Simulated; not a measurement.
**SiNi2O4: from the start to rest**

Wanted: the geometry at rest of SiNi2O4 (a database entry, slightly rescaled), relaxing the atoms in a fixed cell, and its electronic structure there.

Method: DFT, PBE, with U_eff = 1.24 eV on Ni d, collinear spin, plane waves, PAW.

## (1) The structure

Symmetry: Fd-3m, No. 227, cubic system. The conventional cell has a = 7.987 Å, b = 7.987 Å, c = 7.987 Å, α = 90.00°, β = 90.00°, γ = 90.00°. Ni (site symmetry -3m) has 6 O at 2.05 Å as nearest neighbours. Around Si (site symmetry -43m) lie 4 O at 1.63 Å. O (site symmetry 3m) has 1 Si at 1.63 Å and 3 Ni at 2.05 Å as nearest neighbours.

Coordinates:

```
Ni Si O
1.0
     0.00000    3.99375    3.99375
     3.99375    0.00000    3.99375
     3.99375    3.99375    0.00000
Ni Si O
4 2 8
Direct
  0.62500 0.62500 0.62500
  0.12500 0.62500 0.62500
  0.62500 0.62500 0.12500
  0.62500 0.12500 0.62500
  0.00000 0.00000 0.00000
  0.25000 0.25000 0.25000
  0.36800 0.36800 0.36800
  0.35400 0.88200 0.88200
  0.36800 0.36800 0.89600
  0.88200 0.35400 0.88200
  0.89600 0.36800 0.36800
  0.88200 0.88200 0.88200
  0.36800 0.89600 0.36800
  0.88200 0.88200 0.35400
```

The first density is read from a saved solution for the starting cell.

## (2) Relaxing

File input.yaml:

```yaml
crystal:
  lattice:
    - [0.0, 3.9937454, 3.9937454]
    - [3.9937454, 0.0, 3.9937454]
    - [3.9937454, 3.9937454, 0.0]
  atoms:
    - { symbol: Ni, position: [0.625, 0.625, 0.625] }
    - { symbol: Ni, position: [0.125, 0.625, 0.625] }
    - { symbol: Ni, position: [0.625, 0.625, 0.125] }
    - { symbol: Ni, position: [0.625, 0.125, 0.625] }
    - { symbol: Si, position: [0.0, 0.0, 0.0] }
    - { symbol: Si, position: [0.25, 0.25, 0.25] }
    - { symbol: O, position: [0.368, 0.368, 0.368] }
    - { symbol: O, position: [0.354, 0.882, 0.882] }
    - { symbol: O, position: [0.368, 0.368, 0.896] }
    - { symbol: O, position: [0.882, 0.354, 0.882] }
    - { symbol: O, position: [0.896, 0.368, 0.368] }
    - { symbol: O, position: [0.882, 0.882, 0.882] }
    - { symbol: O, position: [0.368, 0.896, 0.368] }
    - { symbol: O, position: [0.882, 0.882, 0.354] }
  symmetry: { detect: false, time_reversal: true }
kpoints:
  mp_grid: { grid: [5, 5, 5], shift: [0, 0, 0] }
magnetization:
  spin_polarized: true
scf:
  occupations: { method: fermi_dirac, width: 0.0238 }
  lower_state_search: "off"
hamiltonian:
  pseudopotentials: { kind: paw }
  xc: pbe
  hubbard:
    projectors: all-electron-ortho-atomic
    sites: [{ species: Ni, l: d, u_eff: 1.24 }]
basis:
  ecutwfc: 420
  fft_grid_basis: typed
relax:
  max_steps: 40
output:
  forces: true
  stress: true
  eigenvalues: true
  bader: true
  populations: true
  elf: true
  write_potential: true
  volumetric_format: npy
  dos:
    e_range: [-12, 8]
    de: 0.05
    projected: { site_lists: { Ni: [Ni], O: [O], Si: [Si] } }
  write_density: true
checkpoint:
  read: saved_state
```

Command:

```
> dft run input.yaml --threads 2 --pin off --max-ram 4096MiB --backend cpu --events-out ev --progress --plain --runs-dir out
```

What it wrote:

```text
Warning: output.stress: scf.convergence.dr2_threshold = 1e-7 eV (the SCF's general default) is looser than the 1.4e-9 eV advised for a printed stress (1e-10 eV for each atom of the cell: 14). What an SCF threshold leaves in a stress goes as its square root, and in the free energy as the threshold itself, and one threshold admits the most on a small cell: of the crystals measured, under no hybrid functional and no lock of the moments, on runs that ended without the residual-converged pass, on stresses that held no estimate of that error, the worst erred by over 100 MPa in a component at 1e-7 eV an atom and by under 5 at 1e-10. Every solve of this run answers to scf.convergence.dr2_threshold, and the tensor of one is reported: a single SCF on the reported geometry and on this run's grids (its basis.xc_grid and basis.ecutrho_ratio typed), with scf.convergence.dr2_threshold at 1.4e-9 eV or tighter, prints it and tightens no other solve. Else set scf.convergence.dr2_threshold to 1.4e-9 eV or tighter. The threshold is an SCF's pass mark: one that does not reach it within its budget of iterations ends unconverged, or closes short of it on a stop that the run arms, and scf.convergence.dr2_threshold's page says what that costs each kind of run
Warning: checkpoint.read: basis.xc_grid differs: saved 1, current 2 (points along each axis for each point of the dense box; where the key is left out runs that use forces, runs that use the stress, dielectric runs by a finite field, finite-displacement phonons, runs of phonons.displacement_patterns under a GGA or a meta-GGA, phonons by method: dfpt, dielectric runs by the response, runs on support functions, runs on PAW files under a meta-GGA or a hybrid on one, runs at kind: all_electron or under a hybrid on a GGA, runs under a text's formulas of a gradient, and runs on PAW files that evaluate rPW86 or Becke's exchange or LYP's correlation can take a finer level, which can go by the root key accuracy; a number is taken as typed: the saved number, typed, holds this deck to the state's level, where the deck is accepted there); the SCF iterates at this deck's level from the saved density; a trajectory continued from that state goes on on another energy surface; basis.xc_grid: 1, typed and accepted, keeps it on the saved one
Warning: RAYON_NUM_THREADS=2 ignored (pool sized by the plan → 2); use --threads N
Ni: projections on atomic orbitals take those of the free atom [Ne] 3s2 3p6 3d8 4s2, of charge +0.00 (hamiltonian.pseudopotentials.projection_atoms); the dataset's partial waves leave at most 1.6e-6 of an orbital's norm unspanned inside its sphere
Si: projections on atomic orbitals take those of the free atom [Ne] 3s2 3p2, of charge +0.00 (hamiltonian.pseudopotentials.projection_atoms); the dataset's partial waves leave at most 6.1e-8 of an orbital's norm unspanned inside its sphere
O: projections on atomic orbitals take those of the free atom [He] 2s2 2p4, of charge +0.00 (hamiltonian.pseudopotentials.projection_atoms); the dataset's partial waves leave at most 1.9e-8 of an orbital's norm unspanned inside its sphere
band count auto-derived: 82 (N_el = 128.0; filled up to band 64; 78 by the electrons, moments and atoms)
the start keeps a symmetry that the run doesn't impose, so 14 atoms are moved at random by 1.00e-2 Å, to let the relaxation leave a saddle point. relax.escape_saddle: false keeps them in place
Engine: dft, aarch64-unknown-linux-gnu
Pseudopotentials: kind: paw
Pseudopotential: Ni, paw, valence charge 18, recommended cutoff 420 eV (normal), Ni.paw
Pseudopotential: Si, paw, valence charge 4, recommended cutoff 420 eV (normal), Si.paw
Pseudopotential: O, paw, valence charge 6, recommended cutoff 420 eV (normal), O.paw
Functional definition: PBE
  parameter kappa = 0.804
  parameter beta = 0.06672455060314922
  exchange = pbe_x(kappa = kappa, mu = beta*pi^2/3)
  correlation = pbe_c(beta = beta)
Crystal: 14 atoms, lattice volume = 127.400 Å³
Basis set: ecut = 420 eV, 2445 PW (Γ), exchange–correlation on 80×80×80 points (8 copies of the dense FFT grid, shifted against one another)
Bands: 82, of which v1, the nominal top of the filled ones, is band 64 counted from 1 (63 counted from 0)
Symmetry: 1 space group operations
k-points: 63 of 125 (time reversal used)
Non-local potential: Ni, projectors of the file, l = 0: 3, l = 1: 2, l = 2: 3, l = 3: 1
Non-local potential: Si, projectors of the file, l = 0: 2, l = 1: 2, l = 2: 2
Non-local potential: O, projectors of the file, l = 0: 2, l = 1: 2, l = 2: 1
PAW form: soft (Blöchl's): semilocal exchange-correlation on the pseudo side does not see the compensation charge
PAW one-centre angular grid: Ni, 590 points (default); XC on 64 Gauss nodes
PAW one-centre angular grid: Si, 110 points (default); XC on 64 Gauss nodes
PAW one-centre angular grid: O, 110 points (default); XC on 64 Gauss nodes
Initial density: read from a saved state, or passed on in memory by an earlier SCF of this step, an earlier step, the calling program or the single point that the run made first
Initial wavefunctions: pseudopotential atomic-orbital guess
Functional: x = pbe(κ = 0.804, μ = 0.2195149727645171), c = pbe(β = 0.06672455060314922)
iter 1 solved again at ethr=7.89e-5 eV; its pass at ethr=3.10e-3 eV (dr2=1.01e-1 eV) is discarded
SCF iter   1: F=—  HF=-29166.924261 eV  |F-HF|=—  |Δ(HF+E_count)|=         —  Δρ=4.08e-2 (↑9.90e-3 ↓4.08e-2)  dr2=1.01e-1  dr2_m=6.19e-1  M=8.000 μB ∫|m|=8.255 μB  β_m=0.30  ethr=7.89e-5  ⟨swp⟩=2.3  Hψ=53862  notcnv=0
preconditioner: auto → Resta (q_TF=auto, 2.730 Å⁻¹)  ε∞=6.4  [insulator: Δε(μ)=1.658 eV  Ē_g=13.810 eV  σ=0.024 eV  W_gap=1.00  n_scr=58 (ndim 8)  ℏωp=32.2 eV  f_vac=0.008  D(μ)=0.00/eV (n_scr^D=0)  ε∞_Penn≈6.4]
spin=Collinear: Resta preconditioning applied to the charge; magnetization (m = ρ↑ − ρ↓) channel mixes plain (no charge-response kernel on spin).
SCF iter   2: F=—  HF=-29168.132110 eV  |F-HF|=—  |Δ(HF+E_count)|=    1.21e0  Δρ=2.87e-2 (↑6.85e-3 ↓2.87e-2)  dr2=4.92e-2  dr2_m=3.02e-1  M=8.000 μB ∫|m|=8.211 μB  β_m=0.65  ethr=7.89e-5  ⟨swp⟩=3.2  Hψ=19043  notcnv=0  defer=6
SCF iter   3: F=—  HF=-29169.933759 eV  |F-HF|=—  |Δ(HF+E_count)|=    1.80e0  Δρ=1.33e-3 (↑5.94e-4 ↓1.33e-3)  dr2=1.55e-3  dr2_m=3.30e-4  M=8.000 μB ∫|m|=8.186 μB  β_m=0.61  ethr=3.85e-5  ⟨swp⟩=3.7  Hψ=23585  notcnv=0  defer=19
SCF iter   4: F=—  HF=-29169.936485 eV  |F-HF|=—  |Δ(HF+E_count)|=   2.73e-3  Δρ=5.21e-4 (↑3.59e-4 ↓5.21e-4)  dr2=4.34e-4  dr2_m=8.10e-5  M=8.000 μB ∫|m|=8.186 μB  β_m=0.55  ethr=1.21e-6  ⟨swp⟩=2.0  Hψ=20369  notcnv=0  defer=25
SCF iter   5: F=—  HF=-29169.936764 eV  |F-HF|=—  |Δ(HF+E_count)|=   2.80e-4  Δρ=2.41e-4 (↑1.59e-4 ↓2.41e-4)  dr2=3.19e-5  dr2_m=2.68e-5  M=8.000 μB ∫|m|=8.186 μB  β_m=0.76  ethr=3.39e-7  ⟨swp⟩=2.1  Hψ=16780  notcnv=0  defer=25
SCF iter   6: F=—  HF=-29169.936959 eV  |F-HF|=—  |Δ(HF+E_count)|=   1.94e-4  Δρ=1.11e-4 (↑5.29e-5 ↓1.11e-4)  dr2=1.43e-5  dr2_m=3.85e-6  M=8.000 μB ∫|m|=8.187 μB  β_m=0.65  ethr=2.49e-8  ⟨swp⟩=2.0  Hψ=16286  notcnv=0  defer=25
SCF iter   7: F=—  HF=-29169.936977 eV  |F-HF|=—  |Δ(HF+E_count)|=   1.86e-5  Δρ=2.76e-5 (↑1.31e-5 ↓2.76e-5)  dr2=8.38e-7  dr2_m=3.19e-7  M=8.000 μB ∫|m|=8.187 μB  β_m=0.83  ethr=1.12e-8  ⟨swp⟩=2.0  Hψ=16207  notcnv=0  defer=25
SCF iter   8: F=—  HF=-29169.936978 eV  |F-HF|=—  |Δ(HF+E_count)|=   7.98e-7  Δρ=1.02e-5 (↑9.54e-6 ↓1.02e-5)  dr2=2.33e-7  dr2_m=1.76e-8  M=8.000 μB ∫|m|=8.188 μB  β_m=0.80  ethr=6.55e-10  ⟨swp⟩=2.0  Hψ=16292  notcnv=0  defer=25
iter 9 did not close the SCF: its close was put off until two iterations running show no level that it waits for move by more than its bar (scf_convergence_deferred on its scf_iter line)
SCF iter   9: F=-29169.936978 eV  HF=-29169.936978 eV  |F-HF|=8.35e-8  |Δ(HF+E_count)|=   1.63e-9  Δρ=6.36e-6 (↑3.68e-6 ↓6.36e-6)  dr2=7.35e-8  dr2_m=3.12e-9  M=8.000 μB ∫|m|=8.188 μB  β_m=0.66  ethr=7.81e-11  ⟨swp⟩=10.0  Hψ=67839  notcnv=0
iter 10 did not close the SCF: its close was put off until two iterations running show no level that it waits for move by more than its bar (scf_convergence_deferred on its scf_iter line)
SCF iter  10: F=-29169.936978 eV  HF=-29169.936978 eV  |F-HF|=1.36e-9  |Δ(HF+E_count)|=   1.61e-8  Δρ=1.90e-6 (↑1.06e-6 ↓1.90e-6)  dr2=5.09e-9  dr2_m=5.32e-10  M=8.000 μB ∫|m|=8.188 μB  β_m=0.67  ethr=5.74e-11  ⟨swp⟩=5.1  Hψ=60977  notcnv=0
SCF iter  11: F=-29169.936978 eV  HF=-29169.936978 eV  |F-HF|=2.07e-10  |Δ(HF+E_count)|=   1.86e-9  Δρ=8.70e-7 (↑4.03e-7 ↓8.70e-7)  dr2=1.02e-9  dr2_m=1.47e-10  M=8.000 μB ∫|m|=8.188 μB  ethr=3.98e-12  ⟨swp⟩=4.9  Hψ=54624  notcnv=0
SCF 1 converged in 11 iterations: F = -29169.936978 eV  dr2 = 1.02e-9
Initial density: handed on by an earlier stage of this run
Initial wavefunctions: those handed on with the density
iter 1 solved again at ethr=9.89e-6 eV; its pass at ethr=3.10e-3 eV (dr2=1.27e-2 eV) is discarded
SCF iter   1: F=—  HF=-29169.924577 eV  |F-HF|=—  |Δ(HF+E_count)|=         —  Δρ=5.86e-3 (↑5.59e-3 ↓5.86e-3)  dr2=1.28e-2  dr2_m=3.05e-2  M=8.000 μB ∫|m|=8.186 μB  β_m=0.30  ethr=9.89e-6  ⟨swp⟩=1.6  Hψ=26432  notcnv=0  defer=1361
preconditioner: auto → Resta (q_TF=auto, 2.730 Å⁻¹)  ε∞=6.5  [insulator: Δε(μ)=1.576 eV  Ē_g=13.790 eV  σ=0.024 eV  W_gap=1.00  n_scr=58 (ndim 8)  ℏωp=32.2 eV  f_vac=0.000  D(μ)=0.00/eV (n_scr^D=0)  ε∞_Penn≈6.5]
spin=Collinear: Resta preconditioning applied to the charge; magnetization (m = ρ↑ − ρ↓) channel mixes plain (no charge-response kernel on spin).
SCF iter   2: F=—  HF=-29169.935538 eV  |F-HF|=—  |Δ(HF+E_count)|=   1.10e-2  Δρ=4.13e-3 (↑3.91e-3 ↓4.13e-3)  dr2=6.01e-3  dr2_m=1.51e-2  M=8.000 μB ∫|m|=8.187 μB  β_m=0.64  ethr=9.89e-6  ⟨swp⟩=1.5  Hψ=9476  notcnv=0  defer=1361
SCF iter   3: F=—  HF=-29169.946987 eV  |F-HF|=—  |Δ(HF+E_count)|=   1.14e-2  Δρ=7.93e-4 (↑4.88e-4 ↓7.93e-4)  dr2=1.20e-3  dr2_m=6.73e-5  M=8.000 μB ∫|m|=8.186 μB  β_m=0.54  ethr=4.70e-6  ⟨swp⟩=2.0  Hψ=17942  notcnv=0  defer=1361
SCF iter   4: F=—  HF=-29169.946742 eV  |F-HF|=—  |Δ(HF+E_count)|=   2.45e-4  Δρ=2.30e-4 (↑1.39e-4 ↓2.30e-4)  dr2=8.88e-5  dr2_m=6.28e-6  M=8.000 μB ∫|m|=8.187 μB  β_m=0.54  ethr=9.39e-7  ⟨swp⟩=2.0  Hψ=17161  notcnv=0  defer=1361
SCF iter   5: F=—  HF=-29169.946738 eV  |F-HF|=—  |Δ(HF+E_count)|=   3.97e-6  Δρ=7.70e-5 (↑7.11e-5 ↓7.70e-5)  dr2=1.30e-5  dr2_m=1.06e-6  M=8.000 μB ∫|m|=8.187 μB  β_m=0.74  ethr=6.94e-8  ⟨swp⟩=2.0  Hψ=15579  notcnv=0  defer=1361
SCF iter   6: F=—  HF=-29169.946741 eV  |F-HF|=—  |Δ(HF+E_count)|=   2.91e-6  Δρ=2.36e-5 (↑1.11e-5 ↓2.36e-5)  dr2=9.85e-7  dr2_m=1.09e-7  M=8.000 μB ∫|m|=8.187 μB  β_m=0.87  ethr=1.02e-8  ⟨swp⟩=2.1  Hψ=15253  notcnv=0  defer=1361
SCF iter   7: F=—  HF=-29169.946741 eV  |F-HF|=—  |Δ(HF+E_count)|=   4.34e-7  Δρ=1.35e-5 (↑5.71e-6 ↓1.35e-5)  dr2=2.04e-7  dr2_m=3.55e-8  M=8.000 μB ∫|m|=8.187 μB  β_m=0.94  ethr=7.69e-10  ⟨swp⟩=2.1  Hψ=14804  notcnv=0  defer=1361
SCF iter   8: F=—  HF=-29169.946742 eV  |F-HF|=—  |Δ(HF+E_count)|=   2.09e-7  Δρ=1.04e-5 (↑6.93e-6 ↓1.04e-5)  dr2=2.10e-7  dr2_m=9.51e-9  M=8.000 μB ∫|m|=8.187 μB  β_m=0.78  ethr=7.81e-11  ⟨swp⟩=15.1  Hψ=75358  notcnv=0
SCF iter   9: F=-29169.946742 eV  HF=-29169.946742 eV  |F-HF|=2.96e-8  |Δ(HF+E_count)|=   2.80e-8  Δρ=4.74e-6 (↑2.49e-6 ↓4.74e-6)  dr2=3.30e-8  dr2_m=2.87e-9  M=8.000 μB ∫|m|=8.187 μB  ethr=7.81e-11  ⟨swp⟩=5.8  Hψ=60301  notcnv=0
SCF 2 converged in 9 iterations: F = -29169.946742 eV  dr2 = 3.30e-8
relax step   1: F+E_penalty+E_count = -29169.94674157 eV  Δ(F+E_penalty+E_count) = +0.000e0 eV  max|allowed force component| = 6.673e-1 eV/Å  Δτ_max = 0.0000 Å  (9 SCF iters, accepted)
SCF iter   1: F=—  HF=-29169.978345 eV  |F-HF|=—  |Δ(HF+E_count)|=         —  Δρ=1.71e-3 (↑1.61e-3 ↓1.71e-3)  dr2=3.74e-3  dr2_m=2.13e-3  M=8.000 μB ∫|m|=8.185 μB  β_m=0.30  ethr=3.25e-5  ⟨swp⟩=2.5  Hψ=20371  notcnv=0  defer=1390
preconditioner: auto → Resta (q_TF=auto, 2.730 Å⁻¹)  ε∞=6.5  [insulator: Δε(μ)=1.576 eV  Ē_g=13.770 eV  σ=0.024 eV  W_gap=1.00  n_scr=58 (ndim 8)  ℏωp=32.2 eV  f_vac=0.000  D(μ)=0.00/eV (n_scr^D=0)  ε∞_Penn≈6.5]
spin=Collinear: Resta preconditioning applied to the charge; magnetization (m = ρ↑ − ρ↓) channel mixes plain (no charge-response kernel on spin).
SCF iter   2: F=—  HF=-29169.978625 eV  |F-HF|=—  |Δ(HF+E_count)|=   2.80e-4  Δρ=1.14e-3 (↑1.13e-3 ↓1.14e-3)  dr2=1.37e-3  dr2_m=1.03e-3  M=8.000 μB ∫|m|=8.185 μB  β_m=0.53  ethr=2.92e-6  ⟨swp⟩=1.5  Hψ=12405  notcnv=0  defer=1390
SCF iter   3: F=—  HF=-29169.979121 eV  |F-HF|=—  |Δ(HF+E_count)|=   4.96e-4  Δρ=4.31e-4 (↑3.48e-4 ↓4.31e-4)  dr2=3.83e-4  dr2_m=6.33e-5  M=8.000 μB ∫|m|=8.185 μB  β_m=0.49  ethr=1.07e-6  ⟨swp⟩=2.2  Hψ=14321  notcnv=0  defer=1390
SCF iter   4: F=—  HF=-29169.979079 eV  |F-HF|=—  |Δ(HF+E_count)|=   4.23e-5  Δρ=1.20e-4 (↑4.43e-5 ↓1.20e-4)  dr2=1.87e-5  dr2_m=3.55e-6  M=8.000 μB ∫|m|=8.185 μB  β_m=0.58  ethr=2.17e-8  ⟨swp⟩=14.1  Hψ=88547  notcnv=0
```

(Continued in part 2 of 2.)

Run time: the run behind this (14 atoms in its input) took 19 min of wall time on 2 threads (processor not recorded). The program was a development build.
